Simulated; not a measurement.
## AgCl: what symmetry allows forces and stress to be

```xyz
4
Lattice="3.9269 0.0000 0.0000 0.0000 4.0030 0.0000 -0.5492 0.0000 5.5724" Properties=species:S:1:pos:R:3 pbc="T T T"
Ag    0.6029    1.0008    1.2152
Ag    2.8199    3.0023    4.3572
Cl    2.6347    3.0023    1.4631
Cl    0.7430    1.0008    4.1093
```

These are results of an electronic-structure code, DFT PBEsol, scalar-relativistic, plane waves, PAW, not measurements.

Plane waves to 420 eV, a k mesh through Γ of 8×8×6 on the computed 4-atom cell and Gaussian smearing (0.02 eV); no spin polarisation.

This distorted cell has space group Pm, with 2 operations.

Problem. Without a calculation: in which directions can each atom feel a force?

Solution. A force must be left unchanged by every operation that keeps its atom in place, so it lies in the space that those operations leave fixed. Atoms that the group maps onto each other feel forces of one size.
| atom | site symmetry | operations at the site | equivalent to atom | allowed force (Cartesian) |
| --- | --- | --- | --- | --- |
| Ag1 | m | 2 | 1 | in the plane normal to (0.00, 1.00, 0.00) |
| Ag2 | m | 2 | 2 | in the plane normal to (0.00, 1.00, 0.00) |
| Cl3 | m | 2 | 3 | in the plane normal to (0.00, 1.00, 0.00) |
| Cl4 | m | 2 | 4 | in the plane normal to (0.00, 1.00, 0.00) |

That leaves 8 independent force components of 12, tied by 2 conditions that the forces sum to zero, so 6 remain. A relaxation in this cell that keeps the symmetry moves the atoms in these directions alone.

Problem. And the stress tensor?

Solution. It must be invariant under the point group, which leaves 4 independent components: yz, xy vanish.

Problem. Do the computed values obey this?

Solution. Yes. Forces (eV/Å):
```
Ag1  0.027  0.000  0.023
Ag2 -0.049  0.000 -0.009
Cl3  0.076  0.000 -0.073
Cl4 -0.054  0.000  0.058
```

Stress (GPa, compression positive, xx yy zz yz xz xy): -4.16 -4.32 -4.19 0.00 0.24 0.00. The program imposes the same operations on density, forces and stress, so this confirms the analysis and is no independent test of the calculation.

This form isn't the usual stable structure of the compound.

Time and hardware: the PBEsol single point behind this (4 atoms in its input) took 23 s on one thread (processor not recorded). The program was a development build.
